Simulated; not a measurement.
# Fe2O3 (C2/c): notebook, part 2 of 2

## 4. Relaxation of cell and atoms, PBEsol+D3(BJ)-ATM, collinear spin, ferromagnetic start

Input file input.yaml:

```yaml
crystal:
  lattice:
    - [4.3615533019, -2.51777, 0.0]
    - [4.3615533019, 2.51777, 0.0]
    - [-2.9062744645, 0.0, 4.5838597777]
  atoms:
    - { symbol: Fe, position: [0.85527, 0.35527, 0.06581], spin: 3.0 }
    - { symbol: Fe, position: [0.64473, 0.14473, 0.43419], spin: 3.0 }
    - { symbol: Fe, position: [0.14473, 0.64473, 0.93419], spin: 3.0 }
    - { symbol: Fe, position: [0.35527, 0.85527, 0.56581], spin: 3.0 }
    - { symbol: O, position: [0.757, 0.945, 0.752] }
    - { symbol: O, position: [0.055, 0.243, 0.748] }
    - { symbol: O, position: [0.243, 0.055, 0.248] }
    - { symbol: O, position: [0.945, 0.757, 0.252] }
    - { symbol: O, position: [0.441, 0.559, 0.75] }
    - { symbol: O, position: [0.559, 0.441, 0.25] }
hamiltonian:
  xc: pbesol
  pseudopotentials: { kind: paw }
  dispersion: d3bjatm
magnetization:
  spin_polarized: true
kpoints:
  mp_grid: { grid: [7, 7, 6] }
scf:
  occupations: { method: fermi_dirac, width: 0.05 }
output:
  forces: true
  stress: true
  eigenvalues: true
relax:
  f_tol: 0.01
  max_steps: 40
  cell: { stress_tol: 0.05 }
```

Potentials or basis: built-in PAW.

Started as:

```console
$ dft run input.yaml --threads 4 --pin off --max-ram 11264MiB --backend cpu --events-out ev --progress --plain --runs-dir out
```

The log of the run:

```text
Warning: RAYON_NUM_THREADS=4 ignored (pool sized by the plan → 4); use --threads N
Engine: dft, aarch64-unknown-linux-gnu
Pseudopotentials: kind: paw
Pseudopotential: Fe, paw, valence charge 16, recommended cutoff 420 eV (normal), Fe.paw
Pseudopotential: O, paw, valence charge 6, recommended cutoff 420 eV (normal), O.paw
Functional definition: PBEsol
  exchange = pbesol_x
  correlation = pbesol_c
Crystal: 10 atoms, lattice volume = 100.674 Å³
Basis set: ecut = 420 eV, 1935 PW (Γ), exchange–correlation on 72×72×80 points (8 copies of the dense FFT grid, shifted against one another)
Bands: 68, of which v1, the nominal top of the filled ones, is band 50 counted from 1 (49 counted from 0)
Symmetry: 4 space group operations
Space group: C2/c (ITA 15), of the structure as read, at distance tolerance 4.7e-5 Å
Magnetic group: BNS 15.85 (UNI 92), of the structure as read, at distance tolerance 4.7e-5 Å
k-points: 88 of 294
Non-local potential: Fe, projectors of the file, l = 0: 3, l = 1: 2, l = 2: 3, l = 3: 1
Non-local potential: O, projectors of the file, l = 0: 2, l = 1: 2, l = 2: 1
PAW form: soft (Blöchl's): semilocal exchange-correlation on the pseudo side does not see the compensation charge
PAW frozen core: Fe, regenerated for the run's functional, and the local potential with it (the file was generated under x = pbe(κ = 0.804, μ = 0.2195149727645171), c = pbe(β = 0.06672455060314922))
PAW frozen core: O, regenerated for the run's functional, and the local potential with it (the file was generated under x = pbe(κ = 0.804, μ = 0.2195149727645171), c = pbe(β = 0.06672455060314922))
PAW one-centre angular grid: Fe, 590 points (default); XC on 64 Gauss nodes
PAW one-centre angular grid: O, 110 points (default); XC on 64 Gauss nodes
Initial density: superposition of atomic densities (chi_scale 0.1, normalization cell, long waves kept (reshape's long-wave potential 0.01 eV rms))
Starting moments: Σ|m| = 12 μB on 4 of 10 sites
Initial wavefunctions: pseudopotential atomic-orbital guess
Functional: x = pbesol(κ = 0.804, μ = 0.12345679012345678), c = pbesol(β = 0.046)
SCF iter   1: F=—  HF=-21156.252645 eV  |F-HF|=—  |Δ(HF+E_count)|=         —  Δρ=7.98e-2 (↑7.98e-2 ↓5.36e-2)  dr2=1.35e1  dr2_m=5.38e-1  M=11.880 μB ∫|m|=11.909 μB  β_m=0.30  ethr=3.10e-3  ⟨swp⟩=5.7  Hψ=39366  notcnv=0  defer=13
Mixer restart at iter 1: flushing history
preconditioner: auto → Kerker (q_TF=auto, 2.725 Å⁻¹)  [metal: Δε(μ)=0.002 eV  Ē_g=11.091 eV  σ=0.050 eV  W_gap=0.01  n_scr=32 (ndim 8)  ℏωp=30.5 eV  f_vac=0.000  D(μ)=14.47/eV (n_scr^D=210)]
spin=Collinear: Kerker preconditioning applied to the charge; magnetization (m = ρ↑ − ρ↓) channel mixes plain (no charge-response kernel on spin).
SCF iter   2: F=—  HF=-21156.999410 eV  |F-HF|=—  |Δ(HF+E_count)|=   7.47e-1  Δρ=3.60e-2 (↑3.60e-2 ↓2.62e-2)  dr2=2.09e0  dr2_m=3.23e-1  M=12.230 μB ∫|m|=12.246 μB  β_m=0.38  ethr=3.10e-3  ⟨swp⟩=3.7  Hψ=24593  notcnv=0  defer=914
[... 243 lines left out ...]
  E_band       = -991.316397
  E_kinetic    = 2452.518275
  E_local      = -11304.897736  (includes V_loc(G=0)·N_el)
  E_nonlocal   = 1166.444339
  E_hartree    = 4621.134941
  E_xc         = -905.082766
  E_vxc        = -1166.517897  (∫ρ·V_xc dr)
  E_paw        = -6241.767561  (= ΣΔE_a)
  E_vpaw       = -1381.152176  (= ΣTr[D̂ρ^β])
  E_aug_tail   = 0.018552  (compensation charges beyond the density's cutoff)
  E_ewald      = -10947.409929
  E_disp       = -1.475080  (pairwise vdW)
  E_core_change = 0.928534  (= ΣΔE_core)
  E_smearing   = -0.066155  (= −TS)
  E_closure    = 0.000000  (closes the sum)
  Σ components = -21159.654585   (vs F -21159.654585, Δ=0.00e0)
--- Forces (eV/Å), atoms counted from 1 ---
  atom   1  Fe     0.00355748    -0.00006746    -0.00160932
  atom   2  Fe    -0.00355748    -0.00006746     0.00160932
  atom   3  Fe    -0.00355748     0.00006746     0.00160932
  atom   4  Fe     0.00355748     0.00006746    -0.00160932
  atom   5  O      0.00043336    -0.00013336    -0.00005826
  atom   6  O     -0.00043336    -0.00013336     0.00005826
  atom   7  O     -0.00043336     0.00013336     0.00005826
  atom   8  O      0.00043336     0.00013336    -0.00005826
  atom   9  O      0.00000000    -0.00259137     0.00000000
  atom  10  O      0.00000000     0.00259137     0.00000000
  max |Σ_I F_I| component: 0.00e0 eV/Å
--- Stress (GPa, compression-positive) ---
        0.013616       0.000000      -0.004616
        0.000000      -0.028016       0.000000
       -0.004617       0.000000      -0.000358
  P = ⅓ Tr σ = -0.0049 GPa (-0.049 kbar)
--- Band table (eV; the first three rows and the last of 176) ---
  k-point 0 ↑: bands = ["-73.2132", "-73.1964", "-73.1962", "-73.1813", "-39.6774", "-39.6472", "-39.5271", "-39.5208", "-39.4141", "-39.3922", "-39.3284", "-39.3194", "-39.3158", "-39.3111", "-39.2463", "-39.2455", "-6.9245", "-4.8687", "-4.7703", "-4.7507", "-4.5954", "-4.5744", "5.6327", "6.7922", "6.8157", "6.9257", "7.0211", "7.0482", "7.9779", "8.0184", "8.1385", "8.1877", "8.3310", "8.9117", "9.7916", "10.3328", "10.3399", "11.3470", "11.4920", "11.5736", "12.0354", "12.7400", "12.7779", "13.0660", "13.1280", "13.1769", "13.2122", "13.2339", "13.8886", "14.2547", "14.2661", "14.3403", "15.2529", "15.2943", "15.3533", "15.4444", "17.1524", "17.1581", "17.3323", "17.3442", "20.4738", "23.7115", "26.5603", "27.0477", "27.2253", "27.4412", "28.1156", "28.2129"]
  k-point 1 ↑: bands = ["-73.2125", "-73.1999", "-73.1928", "-73.1819", "-39.6740", "-39.6473", "-39.5286", "-39.5225", "-39.4131", "-39.3942", "-39.3291", "-39.3182", "-39.3173", "-39.3101", "-39.2458", "-39.2452", "-6.8083", "-4.9968", "-4.8068", "-4.7395", "-4.6121", "-4.5861", "5.9207", "6.8292", "6.8470", "6.9406", "7.0642", "7.1072", "7.8692", "7.9053", "7.9213", "8.3018", "8.4378", "9.1128", "9.8007", "10.1792", "10.1830", "10.8372", "11.3795", "11.4487", "12.3803", "12.9057", "12.9168", "13.0925", "13.1070", "13.1357", "13.2310", "13.2573", "13.7987", "14.2044", "14.3112", "14.3147", "15.2794", "15.3239", "15.4792", "15.5658", "17.0183", "17.0243", "17.2121", "17.2295", "20.8832", "23.7192", "26.6792", "27.1326", "27.3135", "27.4948", "27.8309", "27.9530"]
  k-point 2 ↑: bands = ["-73.2104", "-73.2037", "-73.1894", "-73.1837", "-39.6655", "-39.6494", "-39.5309", "-39.5266", "-39.4100", "-39.3991", "-39.3290", "-39.3227", "-39.3136", "-39.3096", "-39.2448", "-39.2445", "-6.4771", "-5.4395", "-4.7745", "-4.7091", "-4.6563", "-4.6190", "6.5536", "6.9400", "6.9476", "7.1184", "7.1784", "7.1974", "7.4234", "7.8683", "7.8887", "8.3020", "8.4145", "9.2700", "9.5657", "10.1098", "10.1206", "10.3182", "10.9685", "11.0040", "12.8541", "13.0048", "13.1032", "13.1558", "13.1642", "13.2031", "13.4085", "13.5048", "13.6101", "13.8700", "14.2224", "14.2422", "15.5278", "15.5522", "15.7746", "15.8456", "16.6694", "16.6833", "16.8790", "16.9156", "21.8558", "23.5453", "26.9991", "27.2898", "27.4809", "27.5015", "27.5593", "27.7667"]
  k-point 87 ↓: bands = ["-72.1448", "-72.1448", "-72.1278", "-72.1278", "-38.5486", "-38.5486", "-38.4127", "-38.4127", "-38.3824", "-38.3824", "-38.3439", "-38.3439", "-38.3145", "-38.3145", "-38.2772", "-38.2772", "-5.6946", "-5.6946", "-4.7777", "-4.7777", "-4.6763", "-4.6763", "6.4294", "6.4294", "7.1570", "7.1570", "7.6431", "7.6431", "8.1330", "8.1330", "8.6872", "8.6872", "9.1481", "9.1481", "9.7212", "9.7212", "10.3420", "10.3420", "11.2215", "11.2215", "13.2774", "13.2774", "14.2062", "14.2062", "14.4131", "14.4131", "14.7325", "14.7325", "14.8051", "14.8051", "15.1475", "15.1475", "16.1589", "16.1589", "16.6465", "16.6465", "17.0069", "17.0069", "17.2229", "17.2229", "23.8467", "23.8467", "25.1622", "25.1622", "27.1410", "27.1410", "28.4636", "28.4636"]
--- Relaxed structure (12 steps of the walk, 12 accepted, 3 SCFs on fresh bases) ---
  F+E_penalty+E_count = -21159.65458530 eV   max|allowed force component| = 3.557e-3 eV/Å   (the final SCF, on the basis selected at the relaxed cell)
  cell:  # Å, volume = 83.2893 Å³
    - [4.079822924959018, -2.327764240557785, -0.014051912113710542]
    - [4.079822924959018, 2.327764240557785, -0.014051912113710542]
    - [-2.733314568466837, 0.0, 4.3945066333212655]
  atoms:
    - { symbol: Fe, position: [0.8435897754861644, 0.3435758478765796, 0.03586828387671525] }
    - { symbol: Fe, position: [0.6564241521234202, 0.1564102245138354, 0.46413171612328485] }
    - { symbol: Fe, position: [0.1564102245138354, 0.6564241521234202, 0.9641317161232844] }
    - { symbol: Fe, position: [0.34357584787657947, 0.8435897754861643, 0.5358682838767149] }
    - { symbol: O, position: [0.7487536633928313, 0.9349813325095797, 0.7458316963159773] }
    - { symbol: O, position: [0.06501866749042035, 0.25124633660716866, 0.7541683036840222] }
    - { symbol: O, position: [0.25124633660716866, 0.06501866749042036, 0.2541683036840224] }
    - { symbol: O, position: [0.9349813325095796, 0.7487536633928312, 0.24583169631597745] }
    - { symbol: O, position: [0.4342494245819665, 0.5657505754180336, 0.7499999999999999] }
    - { symbol: O, position: [0.5657505754180335, 0.43424942458196647, 0.24999999999999994] }
```

It took 6.6 min on 4 threads of Arm Neoverse V2, shared host; peak memory 1.1 GiB.

What came out:

| Item | Value |
| --- | --- |
| Free energy | -21159.6546 eV |
| Relaxed volume | 8.33 Å³/atom |
| Relaxed cell | a = 4.697 Å, b = 4.697 Å, c = 5.175 Å, α = 117.47°, β = 117.47°, γ = 59.41° |
| Space group after relaxing (to 0.05 Å) | C2/c (No. 15) |
| Energy gained by relaxing | 215.5 meV/atom |
| Ionic steps | 15 |
| Pressure after relaxing | 0.0 GPa |
| Largest force after relaxing | 0.004 eV/Å |
| Band gap on the k mesh | none (metal or under the smearing width) |
| Net moment | 4.00 μB per cell |
| Absolute moment | 4.07 μB per cell |
| Site moments | Fe +0.85; O +0.03, +0.04 μB |

Forces in eV/Å, atoms in the order of the input:
```
Fe   0.004  0.000 -0.002
Fe  -0.004  0.000  0.002
Fe  -0.004  0.000  0.002
Fe   0.004  0.000 -0.002
O    0.000  0.000  0.000
O    0.000  0.000  0.000
O    0.000  0.000  0.000
O    0.000  0.000  0.000
O    0.000 -0.003  0.000
O    0.000  0.003  0.000
```

The path:
```
step  energy change (eV)  largest force (eV/Å)  volume (Å³)
   1              0.0000                0.9583       100.67
   2             -0.6325                0.9743        96.69
   3             -1.2589                0.7546        92.77
   4             -2.1201                0.3694        81.92
   5             -2.1937                0.0644        83.65
   6             -2.1955                0.0176        83.52
   7             -2.1957                0.0065        83.51
   8             -2.1956                0.0042        83.52
   9             -2.1536                0.0051        83.52
  10             -2.1548                0.0230        83.39
  11             -2.1559                0.0073        83.28
  12             -2.1559                0.0005        83.30
  13             -2.1546                0.0008        83.30
  14             -2.1546                0.0039        83.29
  15             -2.1546                0.0039        83.29
```

Final structure:
```xyz
10
Lattice="4.0798 -2.3278 -0.0141 4.0798 2.3278 -0.0141 -2.7333 0.0000 4.3945" Properties=species:S:1:pos:R:3 pbc="T T T"
Fe    4.7454   -1.1639    0.1409
Fe    2.0476   -1.1639    2.0282
Fe    0.6809    1.1639    4.2255
Fe    3.3787    1.1639    2.3382
O     4.8307    0.4335    3.2539
O    -0.7711    0.4335    3.3098
O     0.5956   -0.4335    1.1125
O     6.1974   -0.4335    1.0566
O     2.0298    0.3061    3.2818
O     3.3965   -0.3061    1.0846
```

Caveat: the volume moved by over 15 %; the plane-wave basis is chosen anew once the cell has moved, so the energies of steps on either side of that aren't comparable; the pressure holds a Pulay correction of +1.1 GPa for the finite cutoff; semilocal functionals often make such compounds metallic where correlation or magnetic order opens a gap, which also shifts bond lengths; only a ferromagnetic start was run, and an antiferromagnetic order may lie lower in energy; pairwise dispersion overbinds metals, which lowers pressure and volume; the PAW data sets come from PBE, with cores solved anew for the run's functional, which leaves a small shift of forces and pressure.

## 5. Summary

| level | gap on the mesh (eV) | pressure (GPa) | moment (μB) | relaxed volume (Å³/atom) |
| --- | --- | --- | --- | --- |
| PBEsol | none | 0.0 | 4.00 | 8.40 |
| PBEsol+D3(BJ) | none | 0.0 | 4.00 | 8.31 |
| PBEsol+D3(BJ)-ATM | none | 0.0 | 4.00 | 8.33 |

Alike in all rows: task relaxation of cell and atoms; potentials or basis built-in PAW; spin collinear, ferromagnetic start; cell relaxed; k mesh 7 × 7 × 6; cutoff (eV) 420; smearing fermi-dirac 0.05 eV.

Caveats: the volume moved by over 15 %; the plane-wave basis is chosen anew once the cell has moved, so the energies of steps on either side of that aren't comparable; semilocal functionals often make such compounds metallic where correlation or magnetic order opens a gap, which also shifts bond lengths; only a ferromagnetic start was run, and an antiferromagnetic order may lie lower in energy; the PAW data sets come from PBE, with cores solved anew for the run's functional, which leaves a small shift of forces and pressure; pairwise dispersion overbinds metals, which lowers pressure and volume (some runs).

Absolute energies hang on the potentials; compare differences alone.
